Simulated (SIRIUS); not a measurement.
# TePd (P6_3/mmc) in SIRIUS: equation of state, part 4 of 4

SIRIUS 7.12.0. The steps go on from the part before.

**7. Equation of state, PBE, 22.44 Å³/atom (volume scaled by 1.06)**

sirius.json reads:

```json
{
  "control": {
    "processing_unit": "cpu",
    "std_evp_solver_name": "lapack",
    "gen_evp_solver_name": "lapack",
    "verbosity": 2,
    "print_forces": false,
    "ortho_rf": true,
    "use_second_variation": true,
    "rmt_max": 3.0,
    "num_bands_to_print": 24,
    "save_wf": true
  },
  "parameters": {
    "electronic_structure_method": "full_potential_lapwlo",
    "xc_functionals": ["XC_GGA_X_PBE", "XC_GGA_C_PBE"],
    "core_relativity": "dirac",
    "valence_relativity": "iora",
    "num_fv_states": 55,
    "smearing": "fermi_dirac",
    "smearing_width": 0.0018374661,
    "pw_cutoff": 20,
    "gk_cutoff": 3.48,
    "lmax_apw": 10,
    "lmax_rho": 8,
    "lmax_pot": 8,
    "num_mag_dims": 0,
    "auto_rmt": 0,
    "ngridk": [7, 7, 5],
    "shiftk": [0, 0, 0],
    "num_dft_iter": 80,
    "energy_tol": 1e-07,
    "density_tol": 1e-05,
    "use_symmetry": true
  },
  "settings": {"tol_ne": 1e-10},
  "iterative_solver": {"type": "exact"},
  "mixer": {"type": "anderson", "beta": 0.5, "max_history": 8},
  "unit_cell": {
    "lattice_vectors": [[8.0002205552, 0.0, 0.0], [-4.0001102776, 6.9283942367, 0.0], [0.0, 0.0, 10.9285544584]],
    "atom_types": ["Pd", "Te"],
    "atom_files": {"Pd": "Pd.json", "Te": "Te.json"},
    "atoms": {
      "Pd": [[0.0, 0.0, 0.5], [0.0, 0.0, 0.0]],
      "Te": [[0.6666666667, 0.3333333333, 0.75], [0.3333333333, 0.6666666667, 0.25]]
    }
  }
}
```

Pd.json reads:

```json
{
  "name": "palladium",
  "symbol": "Pd",
  "number": 46,
  "mass": 106.42,
  "rmin": 1e-06,
  "rmt": 2.53,
  "nrmt": 800,
  "rinf": 14.72,
  "core": "1s2s2p3s3p3d",
  "valence": [
    {"basis": [{"enu": 0.05, "dme": 0, "n": 0, "auto": 0}, {"enu": 0.05, "dme": 1, "n": 0, "auto": 0}]},
    {"l": 0, "n": 1, "basis": [{"enu": 0.15, "dme": 0, "n": 0, "auto": 0}]},
    {"l": 1, "n": 2, "basis": [{"enu": 0.15, "dme": 0, "n": 0, "auto": 0}]},
    {"l": 2, "n": 3, "basis": [{"enu": 0.15, "dme": 0, "n": 0, "auto": 0}]},
    {"l": 3, "n": 4, "basis": [{"enu": 0.15, "dme": 0, "n": 0, "auto": 0}]}
  ],
  "lo": [
    {"l": 0, "basis": [{"enu": 0.15, "dme": 0, "n": 0, "auto": 0}, {"enu": 0.15, "dme": 1, "n": 0, "auto": 0}]},
    {"l": 0, "basis": [{"enu": -2.82, "dme": 0, "n": 4, "auto": 1}, {"enu": -2.82, "dme": 1, "n": 4, "auto": 1}]},
    {"l": 0, "basis": [{"enu": -2.82, "dme": 1, "n": 4, "auto": 1}, {"enu": 0.15, "dme": 0, "n": 0, "auto": 0}]},
    {"l": 0, "basis": [{"enu": 0.15, "dme": 0, "n": 0, "auto": 0}, {"enu": 2.6496, "dme": 0, "n": 0, "auto": 0}]},
    {"l": 1, "basis": [{"enu": 0.15, "dme": 0, "n": 0, "auto": 0}, {"enu": 0.15, "dme": 1, "n": 0, "auto": 0}]},
    {
      "l": 1,
      "basis": [{"enu": -1.5749, "dme": 0, "n": 4, "auto": 1}, {"enu": -1.5749, "dme": 1, "n": 4, "auto": 1}]
    },
    {
      "l": 1,
      "basis": [{"enu": -1.5749, "dme": 1, "n": 4, "auto": 1}, {"enu": 0.15, "dme": 0, "n": 0, "auto": 0}]
    },
    {"l": 1, "basis": [{"enu": 0.15, "dme": 0, "n": 0, "auto": 0}, {"enu": 3.0246, "dme": 0, "n": 0, "auto": 0}]},
    {"l": 2, "basis": [{"enu": 0.15, "dme": 0, "n": 0, "auto": 0}, {"enu": 0.15, "dme": 1, "n": 0, "auto": 0}]},
    {"l": 2, "basis": [{"enu": 0.15, "dme": 1, "n": 0, "auto": 0}, {"enu": 0.15, "dme": 2, "n": 0, "auto": 0}]},
    {"l": 2, "basis": [{"enu": 0.15, "dme": 0, "n": 0, "auto": 0}, {"enu": 2.5872, "dme": 0, "n": 0, "auto": 0}]},
    {"l": 3, "basis": [{"enu": 0.15, "dme": 0, "n": 0, "auto": 0}, {"enu": 0.15, "dme": 1, "n": 0, "auto": 0}]},
    {"l": 3, "basis": [{"enu": 0.15, "dme": 0, "n": 0, "auto": 0}, {"enu": 2.8684, "dme": 0, "n": 0, "auto": 0}]}
  ],
  "free_atom": [... radial grid and density of the free atom, the start of the SCF ...]
}
```

Te.json reads:

```json
{
  "name": "tellurium",
  "symbol": "Te",
  "number": 52,
  "mass": 127.6,
  "rmin": 1e-06,
  "rmt": 2.53,
  "nrmt": 800,
  "rinf": 14.28,
  "core": "1s2s2p3s3p3d",
  "valence": [
    {"basis": [{"enu": 0.05, "dme": 0, "n": 0, "auto": 0}, {"enu": 0.05, "dme": 1, "n": 0, "auto": 0}]},
    {"l": 0, "n": 1, "basis": [{"enu": 0.0309, "dme": 0, "n": 0, "auto": 0}]},
    {"l": 1, "n": 2, "basis": [{"enu": 0.15, "dme": 0, "n": 0, "auto": 0}]},
    {"l": 2, "n": 3, "basis": [{"enu": 0.15, "dme": 0, "n": 0, "auto": 0}]},
    {"l": 3, "n": 4, "basis": [{"enu": 0.15, "dme": 0, "n": 0, "auto": 0}]}
  ],
  "lo": [
    {
      "l": 0,
      "basis": [{"enu": 0.0309, "dme": 0, "n": 0, "auto": 0}, {"enu": 0.0309, "dme": 1, "n": 0, "auto": 0}]
    },
    {
      "l": 0,
      "basis": [{"enu": -5.6339, "dme": 0, "n": 4, "auto": 1}, {"enu": -5.6339, "dme": 1, "n": 4, "auto": 1}]
    },
    {
      "l": 0,
      "basis": [{"enu": -5.6339, "dme": 1, "n": 4, "auto": 1}, {"enu": 0.0309, "dme": 0, "n": 0, "auto": 0}]
    },
    {
      "l": 0,
      "basis": [{"enu": 0.0309, "dme": 0, "n": 0, "auto": 0}, {"enu": 2.5305, "dme": 0, "n": 0, "auto": 0}]
    },
    {"l": 1, "basis": [{"enu": 0.15, "dme": 0, "n": 0, "auto": 0}, {"enu": 0.15, "dme": 1, "n": 0, "auto": 0}]},
    {
      "l": 1,
      "basis": [{"enu": -3.816, "dme": 0, "n": 4, "auto": 1}, {"enu": -3.816, "dme": 1, "n": 4, "auto": 1}]
    },
    {"l": 1, "basis": [{"enu": -3.816, "dme": 1, "n": 4, "auto": 1}, {"enu": 0.15, "dme": 0, "n": 0, "auto": 0}]},
    {"l": 1, "basis": [{"enu": 0.15, "dme": 0, "n": 0, "auto": 0}, {"enu": 3.0246, "dme": 0, "n": 0, "auto": 0}]},
    {"l": 2, "basis": [{"enu": 0.15, "dme": 0, "n": 0, "auto": 0}, {"enu": 0.15, "dme": 1, "n": 0, "auto": 0}]},
    {
      "l": 2,
      "basis": [{"enu": -1.1602, "dme": 0, "n": 4, "auto": 1}, {"enu": -1.1602, "dme": 1, "n": 4, "auto": 1}]
    },
    {
      "l": 2,
      "basis": [{"enu": -1.1602, "dme": 1, "n": 4, "auto": 1}, {"enu": 0.15, "dme": 0, "n": 0, "auto": 0}]
    },
    {"l": 2, "basis": [{"enu": 0.15, "dme": 0, "n": 0, "auto": 0}, {"enu": 3.3995, "dme": 0, "n": 0, "auto": 0}]},
    {"l": 3, "basis": [{"enu": 0.15, "dme": 0, "n": 0, "auto": 0}, {"enu": 0.15, "dme": 1, "n": 0, "auto": 0}]},
    {"l": 3, "basis": [{"enu": 0.15, "dme": 0, "n": 0, "auto": 0}, {"enu": 2.8684, "dme": 0, "n": 0, "auto": 0}]}
  ],
  "free_atom": [... radial grid and density of the free atom, the start of the SCF ...]
}
```

sirius_start.json reads:

```json
{
  "control": {
    "processing_unit": "cpu",
    "std_evp_solver_name": "lapack",
    "gen_evp_solver_name": "lapack",
    "verbosity": 1,
    "print_forces": false,
    "ortho_rf": true,
    "use_second_variation": true,
    "rmt_max": 3.0,
    "num_bands_to_print": 24,
    "save_wf": false
  },
  "parameters": {
    "electronic_structure_method": "full_potential_lapwlo",
    "xc_functionals": ["XC_LDA_X", "XC_LDA_C_PW"],
    "core_relativity": "dirac",
    "valence_relativity": "iora",
    "num_fv_states": 55,
    "smearing": "fermi_dirac",
    "smearing_width": 0.0055123983,
    "pw_cutoff": 20,
    "gk_cutoff": 2.78,
    "lmax_apw": 10,
    "lmax_rho": 8,
    "lmax_pot": 8,
    "num_mag_dims": 0,
    "auto_rmt": 0,
    "ngridk": [3, 3, 2],
    "shiftk": [0, 0, 0],
    "num_dft_iter": 30,
    "energy_tol": 0.01,
    "density_tol": 0.05,
    "use_symmetry": true
  },
  "settings": {"tol_ne": 1e-10},
  "iterative_solver": {"type": "exact"},
  "mixer": {"type": "anderson", "beta": 0.5, "max_history": 8},
  "unit_cell": {
    "lattice_vectors": [[8.0002205552, 0.0, 0.0], [-4.0001102776, 6.9283942367, 0.0], [0.0, 0.0, 10.9285544584]],
    "atom_types": ["Pd", "Te"],
    "atom_files": {"Pd": "Pd.json", "Te": "Te.json"},
    "atoms": {
      "Pd": [[0.0, 0.0, 0.5], [0.0, 0.0, 0.0]],
      "Te": [[0.6666666667, 0.3333333333, 0.75], [0.3333333333, 0.6666666667, 0.25]]
    }
  }
}
```

Run with:

```console
OMP_NUM_THREADS=1 sirius.scf --input=sirius_start.json --output=start.json
OMP_NUM_THREADS=1 sirius.scf --input=sirius.json --output=output.json --task=1
```

Wall time 3.1 min (1 thread of Arm Neoverse V1, shared host); peak memory 0.71 GiB.

It converged, with:

```yaml
Free_energy: -644578.7092 eV
Band_gap_on_the_k_mesh: none (metal or under the smearing width)
All_electrons_inside_the_program's_atomic_spheres: Te 49.67; Pd 44.93 (radii Pd 2.53, Te 2.53 bohr)
```

**8. Equation of state, PBE**

This step only gathers the single runs of the series.

Results:

| Quantity | Value |
| --- | --- |
| Equilibrium volume | 22.06 Å³/atom |
| Bulk modulus at fixed shape and positions | 102 GPa |
| Pressure derivative of the bulk modulus | 4.6 (rough: it moves with the points fitted) |

Energy against volume, from the lowest point:
```
volume (Å³/atom)  energy (meV/atom)
          19.900              80.80
          20.324              50.34
          20.747              27.47
          21.171              12.09
          21.594               3.20
          22.018               0.00
          22.441               1.96
```

Caveat: the basis cutoff falls short for Ag, Pd and Pb here, so volumes come out up to a per cent or two small and moduli rough; the cell was scaled at fixed shape and fractional positions, which overstates the stiffness of a crystal with free parameters, most of all of layers and chains.
